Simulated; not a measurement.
**Calculated O-17 NMR of the central transition for SiO2**

Cell: a computed structure from the Materials Project (it need not be an observed phase), taken as it stands.

Space group Ama2 (No. 40); a = 8.2771, b = 8.8087, c = 4.9620 Å.

```csv
site,Wyckoff,site symmetry,x,y,z
Si,8c,1,0.9373,0.1642,0.5045
O5,4a,..2,0.0000,0.0000,0.6034
O6,8c,1,0.5433,0.7833,0.2486
O7,4b,m..,0.2500,0.8438,0.4174
```

One atom of each set is listed; the run and its k-mesh use a cell of 12 atoms with edges of 8.28, 5.06, 5.06 Å.

Computed with an electronic-structure code: DFT, PBE, plane waves and PAW (field gradients read without the response of the frozen cores, which leaves them typically 4 to 6 % off), scalar-relativistic, 420 eV cutoff, Γ-centred 3×5×5 k-points, Fermi–Dirac smearing 0.02 eV.

O-17 has I = 5/2 and Q = -25.58 mb (Pyykkö 2018); at 23.5 T its Larmor frequency is ν₀ = 135.7 MHz. Only the quadrupole interaction is simulated: positions count from each site's isotropic chemical shift, and J coupling is left out, as are shift anisotropy and dipolar coupling, which fast spinning averages.

Question: Simulate the second-order pattern (fast magic-angle spinning, Gaussian broadening 0.2 kHz) of site O7 (2 Si at 1.61 Å, angle 148°).

Answer: The calculation gives C_Q = -6.00 MHz and η = 0.13, so ν_Q = 0.899 MHz and the centre of gravity lies at -11.8 ppm (-1.60 kHz).

```csv
offset (kHz),height
-4.170,0
-4.068,1
-3.966,4
-3.864,6
-3.762,7
-3.660,7
-3.559,7
-3.457,7
-3.355,7
-3.253,8
-3.151,8
-3.049,8
-2.947,8
-2.846,9
-2.744,14
-2.642,31
-2.540,56
-2.438,78
-2.336,83
-2.234,71
-2.132,60
-2.031,54
-1.929,51
-1.827,50
-1.725,49
-1.623,49
-1.521,49
-1.419,50
-1.318,52
-1.216,54
-1.114,58
-1.012,64
-0.910,74
-0.808,92
-0.706,100
-0.604,85
-0.503,60
-0.401,27
-0.299,5
-0.197,0
```

At O7 V_zz runs parallel to the line that joins its two neighbours (within 1°).

At this cell the principal stresses reach 5 GPa in size with PBE, which can matter for small gradients. The largest force is 0.3 eV/Å, so the atoms aren't at the calculated equilibrium and relaxing them would move these values.

Hardware: 1 thread of Intel Xeon Platinum 8488C (Sapphire Rapids) (x86_64; 16 cores open to the job, memory cap 3.0 GiB, no GPU), a shared host with a load of 0.2 a core. Wall time 13 s, CPU time 13 s, peak memory 0.47 GiB.
